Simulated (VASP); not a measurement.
# CoPdO2 (R-3m) in VASP: notebook, part 2 of 2

VASP 6.6.1.

## 6. Single point, PBE, collinear spin, ferromagnetic start

INCAR

```
SYSTEM = CoPdO2
ADDGRID = .FALSE. ; ALGO = Normal
EDIFF = 1E-7 ; ENCUT = 520
GGA = PE ; ISIF = 2
ISMEAR = 0 ; ISPIN = 2
LASPH = .TRUE. ; LCHARG = .FALSE.
LMAXMIX = 4 ; LORBIT = 11
LREAL = .FALSE. ; LWAVE = .FALSE.
MAGMOM = 0 2 0 0 ; NBANDS = 28
NELM = 100 ; PREC = Accurate
SIGMA = 0.05
```

KPOINTS

```
k-points
0
G
  8 8 8
  0 0 0
```

POSCAR

```
CoPdO2
1.0
    1.4316899074      0.8265865534      5.9577715763
   -1.4316899074      0.8265865534      5.9577715763
    0.0000000000     -1.6531731068      5.9577715763
Pd Co O
1 1 2
Direct
    0.0000000000      0.0000000000      0.0000000000
    0.5000000000      0.5000000000      0.5000000000
    0.1124760000      0.1124760000      0.1124760000
    0.8875240000      0.8875240000      0.8875240000
```

Potentials or basis: VASP PAW PBE potentials, release 64 (Pd, Co, O).

The run is started by

```
cat potpaw_PBE.64/Pd/POTCAR potpaw_PBE.64/Co/POTCAR potpaw_PBE.64/O/POTCAR > POTCAR
mpirun -np 1 vasp_std > vasp.out
```

OUTCAR:

```text
SYSTEM = CoPdO2
   EDIFF = 1E-7
   ENCUT = 520
   GGA = PE
   ISIF = 2
   ISMEAR = 0
   ISPIN = 2
   LASPH = .TRUE.
   LORBIT = 11
   LREAL = .FALSE.
   NELM = 100
   PREC = Accurate

 Found     65 irreducible k-points:

 Following reciprocal coordinates:
            Coordinates               Weight
  0.000000  0.000000  0.000000      1.000000
  0.125000 -0.000000  0.000000      6.000000
  0.250000 -0.000000  0.000000      6.000000
  0.375000 -0.000000 -0.000000      6.000000
  0.500000 -0.000000  0.000000      3.000000
  0.125000  0.125000  0.000000      6.000000
   k-points           NKPTS =     65   k-points in BZ     NKDIM =     65   number of bands    NBANDS=     28
   number of dos      NEDOS =    301   number of ions     NIONS =      4
   total plane-waves  NPLWV = 110592
   dimension x,y,z NGX =    48 NGY =   48 NGZ =   48
   dimension x,y,z NGXF=    96 NGYF=   96 NGZF=   96
   ions per type =               1   1   2
   NGX,Y,Z   is equivalent  to a cutoff of  12.91, 12.91, 12.91 a.u.
   NGXF,Y,Z  is equivalent  to a cutoff of  25.81, 25.81, 25.81 a.u.
 SYSTEM =  CoPdO2
   PREC   = accura    normal or accurate (medium, high low for compatibility)
   ISTART =      0    job   : 0-new  1-cont  2-samecut
   ICHARG =      2    charge: 1-file 2-atom 10-const
   ISPIN  =      2    spin polarized calculation?
   LNONCOLLINEAR =      F non collinear calculations
   LSORBIT =      F    spin-orbit coupling
   LASPH  =      T    aspherical Exc in radial PAW
   ENCUT  =  520.0 eV  38.22 Ry    6.18 a.u.  11.50 11.50 11.50*2*pi/ulx,y,z
   NELM   =    100;   NELMIN=  2; NELMDL= -5     # of ELM steps
   EDIFF  = 0.1E-06   stopping-criterion for ELM
   LREAL  =      F    real-space projection
   EDIFFG = 0.1E-05   stopping-criterion for IOM
   NSW    =      0    number of steps for IOM
   IBRION =     -1    ionic relax: 0-MD 1-quasi-New 2-CG
   NFREE  =      0    steps in history (QN), initial steepest desc. (CG)
   ISIF   =      2    stress and relaxation
   ISYM   =      2    0-nonsym 1-usesym 2-fastsym
   POTIM  = 0.5000    time-step for ionic-motion
   TEBEG  =    0.0;   TEEND  =   0.0 temperature during run
   PSTRESS=    0.0 pullay stress
   NELECT =      31.0000    total number of electrons
   NUPDOWN=      -1.0000    fix difference up-down
   EMIN   =  10.00;   EMAX   =-10.00  energy-range for DOS
   EFERMI =   0.00;   METHOD = LEGACY
   ISMEAR =     0;   SIGMA  =   0.05  broadening in eV -4-tet -1-fermi 0-gaus
   EFERMI_NEDOS =   21; number of points for ismear=-14 and -15
   IALGO  =     38    algorithm
   IMIX   =      4    mixing-type and parameters
     AMIX     =   0.40;   BMIX     =  1.00
     AMIX_MAG =   1.60;   BMIX_MAG =  1.00
  volume/ion in A,a.u.               =      10.58        71.37
  Fermi-wavevector in a.u.,A,eV,Ry     =   1.475949  2.789139 29.639266  2.178425
  Thomas-Fermi vector in A             =   2.590535
   LORBIT       =     11    0 simple, 1 ext, 2 COOP (PROOUT), +10 PAW based schemes
   GGA     = PE    functional components
   LHFCALC =     F    Hartree Fock is set to
   AEXX    =    0.0000 exact exchange contribution
   IVDW    =     0    specifies the selected vdW correction
   LEPSILON=     F    determine dielectric tensor
   LRPA    =     F    only Hartree local field effects (RPA)
 spin polarized calculation
 Gauss-broadening in eV      SIGMA  =   0.05
  energy-cutoff  :      520.00
  volume of cell :       42.30
 maximum number of plane-waves:      1168
 NGX is ok and might be reduce to    48
   NGX = 23   NGY = 23   NGZ = 23

 number of electron      30.9999999 magnetization       0.4477833

 number of electron      30.9999999 magnetization      -0.1403375

 Free energy of the ion-electron system (eV)
  ---------------------------------------------------
  ext. energy  EPLUGINS =         0.00000000
  ---------------------------------------------------
  free energy    TOTEN  =       -25.56738037 eV

  energy without entropy =      -25.56313008  energy(sigma->0) =      -25.56525522

 E-fermi :   7.2902     XC(G=0): -12.3088

 val. band max:        7.2872964337   @ k =   0.5000   0.2500   0.1250
 cond. band min:       7.2923754159   @ k =  -0.2500   0.1250   0.1250
 fundamental gap:      0.0050789822
 Fermi energy:         7.2901674115

 spin component 1

 k-point     1 :       0.0000    0.0000    0.0000
  band No.  band energies     occupation
      1     -13.2944      1.00000
      2     -11.4797      1.00000
      3      -0.8653      1.00000
      4       1.5424      1.00000
      5       1.5424      1.00000
      6       2.6114      1.00000
[... 19 lines left out ...]
     26      26.5528      0.00000
     27      28.9130      0.00000

 k-point     2 :       0.1250   -0.0000    0.0000
  band No.  band energies     occupation
      1     -13.1250      1.00000
      2     -11.4691      1.00000
      3      -0.6738      1.00000
      4       1.1692      1.00000
      5       1.6308      1.00000
      6       2.8500      1.00000
[... 19 lines left out ...]
     26      25.9235      0.00000
     27      27.8000      0.00000

 k-point     3 :       0.2500   -0.0000    0.0000
  band No.  band energies     occupation
      1     -12.6806      1.00000
      2     -11.4564      1.00000
      3      -0.2095      1.00000
      4       0.6405      1.00000
      5       1.8477      1.00000
      6       2.1605      1.00000
[... 54 lines left out ...]
      1     -11.8197      1.00000
      2     -11.6000      1.00000
      3      -0.1511      1.00000
      4       0.2848      1.00000
      5       1.7617      1.00000
      6       2.1652      1.00000
[... 19 lines left out ...]
     26      24.5388      0.00000
     27      24.7260      0.00000

 k-point     6 :       0.1250    0.1250    0.0000
  band No.  band energies     occupation
      1     -13.1187      1.00000
      2     -11.4792      1.00000
      3      -0.6395      1.00000
      4       1.1754      1.00000
      5       1.6281      1.00000
      6       2.8534      1.00000
[... 19 lines left out ...]
     26      26.1072      0.00000
     27      27.9183      0.00000

 [... further k-points ...]

 spin component 2

 k-point     1 :       0.0000    0.0000    0.0000
  band No.  band energies     occupation
      1     -13.3026      1.00000
      2     -11.4885      1.00000
      3      -0.8858      1.00000
      4       1.5335      1.00000
      5       1.5335      1.00000
      6       2.5188      1.00000
[... 19 lines left out ...]
     26      26.5365      0.00000
     27      28.9045      0.00000

 k-point     2 :       0.1250   -0.0000    0.0000
  band No.  band energies     occupation
      1     -13.1332      1.00000
      2     -11.4779      1.00000
      3      -0.6951      1.00000
      4       1.1598      1.00000
      5       1.6219      1.00000
      6       2.7715      1.00000
[... 19 lines left out ...]
     26      25.9067      0.00000
     27      27.7779      0.00000

 k-point     3 :       0.2500   -0.0000    0.0000
  band No.  band energies     occupation
      1     -12.6891      1.00000
      2     -11.4653      1.00000
      3      -0.2325      1.00000
      4       0.6310      1.00000
      5       1.8388      1.00000
      6       2.1493      1.00000
[... 54 lines left out ...]
      1     -11.8289      1.00000
      2     -11.6089      1.00000
      3      -0.1573      1.00000
      4       0.2660      1.00000
      5       1.7381      1.00000
      6       2.1573      1.00000
[... 19 lines left out ...]
     26      24.5222      0.00000
     27      24.7099      0.00000

 k-point     6 :       0.1250    0.1250    0.0000
  band No.  band energies     occupation
      1     -13.1269      1.00000
      2     -11.4881      1.00000
      3      -0.6607      1.00000
      4       1.1660      1.00000
      5       1.6191      1.00000
      6       2.7748      1.00000
[... 19 lines left out ...]
     26      26.0872      0.00000
     27      27.8938      0.00000

 [... further k-points ...]

 [bands above 27 left out]

------------------------ aborting loop because EDIFF is reached ----------------------------------------

  FORCE on cell =-STRESS in cart. coord.  units (eV):
  Direction    XX          YY          ZZ          XY          YZ          ZX
  --------------------------------------------------------------------------------------
  -------------------------------------------------------------------------------------
  Total       -0.1503125     -0.1503125     -0.2033143     -0.0000000     -0.0000000      0.0000000
  in kB       -5.6928957     -5.6928957     -7.7002733     -0.0000000     -0.0000000      0.0000000
  external PRESSURE =      -6.3620215 kB  Pullay stress =       0.0000000 kB

 VOLUME and BASIS-vectors are now :
 -----------------------------------------------------------------------------
  energy-cutoff  :      520.00
  volume of cell :       42.30
      direct lattice vectors                 reciprocal lattice vectors
     1.431689907  0.826586553  5.957771576     0.349237637  0.201632444  0.055949331
    -1.431689907  0.826586553  5.957771576    -0.349237637  0.201632444  0.055949331
     0.000000000 -1.653173107  5.957771576     0.000000000 -0.403264887  0.055949331

 POSITION                                       TOTAL-FORCE (eV/Angst)
 -----------------------------------------------------------------------------------
      0.00000      0.00000      0.00000         0.000000      0.000000     -0.000000
      0.00000      0.00000      8.93666         0.000000      0.000000     -0.000000
      0.00000      0.00000      2.01032         0.000000      0.000000      0.122349
      0.00000      0.00000     15.86300         0.000000     -0.000000     -0.122349
 -----------------------------------------------------------------------------------
    total drift:                                0.000000      0.000000     -0.000000

  FREE ENERGIE OF THE ION-ELECTRON SYSTEM (eV)
  ---------------------------------------------------
  free  energy   TOTEN  =       -25.5673803670 eV

  energy  without entropy=      -25.5631300801  energy(sigma->0) =      -25.56525522

 total charge

# of ion       s       p       d       tot
------------------------------------------
    1        0.463   0.444   8.448   9.355
    2        0.419   0.634   7.304   8.358
    3        1.560   3.429   0.000   4.988
    4        1.560   3.429   0.000   4.988
--------------------------------------------------
tot          4.002   7.936  15.752  27.690

 magnetization (x)

# of ion       s       p       d       tot
------------------------------------------
    1       -0.011  -0.007  -0.087  -0.105
    2       -0.000  -0.000  -0.017  -0.018
    3       -0.000  -0.004   0.000  -0.005
    4       -0.000  -0.004   0.000  -0.005
--------------------------------------------------
tot         -0.012  -0.017  -0.105  -0.133
```

OSZICAR:

```text
N       E                     dE             d eps       ncg     rms          rms(c)
DAV:   1     0.242217380192E+03    0.24222E+03   -0.14253E+04  7296   0.121E+03
DAV:   2    -0.124922826599E+02   -0.25471E+03   -0.22712E+03  7584   0.310E+02
DAV:   3    -0.309067853761E+02   -0.18415E+02   -0.17714E+02  8420   0.913E+01
[... 10 lines left out ...]
DAV:  14    -0.255674084907E+02   -0.79377E-04   -0.62246E-04  9924   0.214E-01    0.101E-01
DAV:  15    -0.255673763935E+02    0.32097E-04   -0.16109E-04 10716   0.148E-01    0.383E-02
DAV:  16    -0.255673841642E+02   -0.77706E-05   -0.24784E-05  9908   0.487E-02    0.235E-02
DAV:  17    -0.255673813301E+02    0.28341E-05   -0.22475E-06 10336   0.230E-02    0.116E-02
DAV:  18    -0.255673804171E+02    0.91298E-06   -0.18160E-06 10956   0.185E-02    0.283E-03
DAV:  19    -0.255673803670E+02    0.50134E-07   -0.26328E-07  6880   0.730E-03
   1 F= -.25567380E+02 E0= -.25565255E+02  d E =-.425029E-02  mag=    -0.1402
```

stdout:

```text
POSCAR found type information on POSCAR PdCoO
 POSCAR found :  3 types and       4 ions
 scaLAPACK will be used
 LDA part: xc-table for (Slater+PW92), standard interpolation
 POSCAR, INCAR and KPOINTS ok, starting setup
 FFT: planning ... GRIDC
 FFT: planning ... GRID_SOFT
 FFT: planning ... GRID
 WAVECAR not read
 entering main loop
```

It took 4.1 min on 1 thread of Intel Xeon 6975P-C (Granite Rapids), shared host; peak memory 0.48 GiB.

These settings aren't checked as converged: the numbers below hold their error.

Results:

* Free energy: -25.5674 eV
* Pressure: -0.6 GPa
* Largest force: 0.122 eV/Å
* Band gap on the k mesh: none (metal or under the smearing width)
* Net moment: -0.14 μB per cell
* Site moments: Pd -0.10; Co -0.02; O -0.01 μB
* Valence electrons inside the program's atomic spheres: Pd 9.36; Co 8.36; O 4.99

Caveat: semilocal functionals often make such compounds metallic where correlation or magnetic order opens a gap, which also shifts bond lengths.

## 7. Single point, PBE, collinear spin, ferromagnetic start

INCAR, as its differences from that of step 6:

```diff
@@ -2,3 +2,3 @@
 ADDGRID = .FALSE. ; ALGO = Normal
-EDIFF = 1E-7 ; ENCUT = 520
+EDIFF = 1E-7 ; ENCUT = 650
 GGA = PE ; ISIF = 2
```

KPOINTS is that of step 6.

POSCAR is that of step 6.

Potentials or basis: VASP PAW PBE potentials, release 64 (Pd, Co, O).

The run is started by

```
cat potpaw_PBE.64/Pd/POTCAR potpaw_PBE.64/Co/POTCAR potpaw_PBE.64/O/POTCAR > POTCAR
mpirun -np 1 vasp_std > vasp.out
```

OUTCAR:

```text
SYSTEM = CoPdO2
   EDIFF = 1E-7
   ENCUT = 650
   GGA = PE
   ISIF = 2
   ISMEAR = 0
   ISPIN = 2
   LASPH = .TRUE.
   LORBIT = 11
   LREAL = .FALSE.
   NELM = 100
   PREC = Accurate

 Found     65 irreducible k-points:

 Following reciprocal coordinates:
            Coordinates               Weight
  0.000000  0.000000  0.000000      1.000000
  0.125000 -0.000000  0.000000      6.000000
  0.250000 -0.000000  0.000000      6.000000
  0.375000 -0.000000 -0.000000      6.000000
  0.500000 -0.000000  0.000000      3.000000
  0.125000  0.125000  0.000000      6.000000
   k-points           NKPTS =     65   k-points in BZ     NKDIM =     65   number of bands    NBANDS=     28
   number of dos      NEDOS =    301   number of ions     NIONS =      4
   total plane-waves  NPLWV = 157464
   dimension x,y,z NGX =    54 NGY =   54 NGZ =   54
   dimension x,y,z NGXF=   108 NGYF=  108 NGZF=  108
[... 441 lines left out ...]

------------------------ aborting loop because EDIFF is reached ----------------------------------------

  FORCE on cell =-STRESS in cart. coord.  units (eV):
  Direction    XX          YY          ZZ          XY          YZ          ZX
  --------------------------------------------------------------------------------------
  -------------------------------------------------------------------------------------
  Total       -0.2151965     -0.2151965     -0.2739040     -0.0000000      0.0000000      0.0000000
  in kB       -8.1502960     -8.1502960    -10.3737680     -0.0000000      0.0000000      0.0000000
  external PRESSURE =      -8.8914533 kB  Pullay stress =       0.0000000 kB

 VOLUME and BASIS-vectors are now :
 -----------------------------------------------------------------------------
  energy-cutoff  :      650.00
  volume of cell :       42.30
      direct lattice vectors                 reciprocal lattice vectors
     1.431689907  0.826586553  5.957771576     0.349237637  0.201632444  0.055949331
    -1.431689907  0.826586553  5.957771576    -0.349237637  0.201632444  0.055949331
     0.000000000 -1.653173107  5.957771576     0.000000000 -0.403264887  0.055949331

 POSITION                                       TOTAL-FORCE (eV/Angst)
 -----------------------------------------------------------------------------------
      0.00000      0.00000      0.00000         0.000000     -0.000000     -0.000000
      0.00000      0.00000      8.93666         0.000000     -0.000000      0.000000
      0.00000      0.00000      2.01032         0.000000     -0.000000      0.124043
      0.00000      0.00000     15.86300         0.000000      0.000000     -0.124043
 -----------------------------------------------------------------------------------
    total drift:                                0.000000      0.000000     -0.000000

  FREE ENERGIE OF THE ION-ELECTRON SYSTEM (eV)
  ---------------------------------------------------
  free  energy   TOTEN  =       -25.5744082637 eV

  energy  without entropy=      -25.5701591838  energy(sigma->0) =      -25.57228372

 total charge

# of ion       s       p       d       tot
------------------------------------------
    1        0.463   0.444   8.449   9.356
    2        0.419   0.634   7.304   8.358
    3        1.556   3.431   0.000   4.987
    4        1.556   3.431   0.000   4.987
--------------------------------------------------
tot          3.994   7.941  15.753  27.688

 magnetization (x)

# of ion       s       p       d       tot
------------------------------------------
    1       -0.011  -0.007  -0.087  -0.105
    2       -0.000  -0.000  -0.017  -0.018
    3       -0.000  -0.004   0.000  -0.005
    4       -0.000  -0.004   0.000  -0.005
--------------------------------------------------
tot         -0.012  -0.017  -0.105  -0.133
```

OSZICAR:

```text
N       E                     dE             d eps       ncg     rms          rms(c)
DAV:   1     0.273991067545E+03    0.27399E+03   -0.16476E+04  7312   0.144E+03
DAV:   2    -0.878431967918E+01   -0.28278E+03   -0.25110E+03  7504   0.343E+02
DAV:   3    -0.308209611365E+02   -0.22037E+02   -0.21060E+02  8416   0.103E+02
[... 10 lines left out ...]
DAV:  14    -0.255744327270E+02   -0.78802E-04   -0.61785E-04 10028   0.215E-01    0.988E-02
DAV:  15    -0.255744046749E+02    0.28052E-04   -0.15725E-04 10736   0.147E-01    0.384E-02
DAV:  16    -0.255744125555E+02   -0.78806E-05   -0.23642E-05  9916   0.479E-02    0.245E-02
DAV:  17    -0.255744093430E+02    0.32125E-05   -0.22838E-06 10372   0.242E-02    0.122E-02
DAV:  18    -0.255744083371E+02    0.10059E-05   -0.19020E-06 10988   0.191E-02    0.294E-03
DAV:  19    -0.255744082637E+02    0.73432E-07   -0.27405E-07  6888   0.755E-03
   1 F= -.25574408E+02 E0= -.25572284E+02  d E =-.424908E-02  mag=    -0.1403
```

Run time: 8.4 min. Hardware: 1 thread of Intel Xeon 6975P-C (Granite Rapids), shared host; peak memory 0.61 GiB.

The run converged, but some of its settings lie outside the range that counts as converged, so its numbers aren't taken as properties of the crystal.

Results:

```
Free energy                                           : -25.5744 eV
Pressure                                              : -0.9 GPa
Largest force                                         : 0.124 eV/Å
Band gap on the k mesh                                : none (metal or under the smearing width)
Net moment                                            : -0.14 μB per cell
Site moments                                          : Pd -0.10; Co -0.02; O -0.01 μB
Valence electrons inside the program's atomic spheres : Pd 9.36; Co 8.36; O 4.99
```

Caveat: semilocal functionals often make such compounds metallic where correlation or magnetic order opens a gap, which also shifts bond lengths.
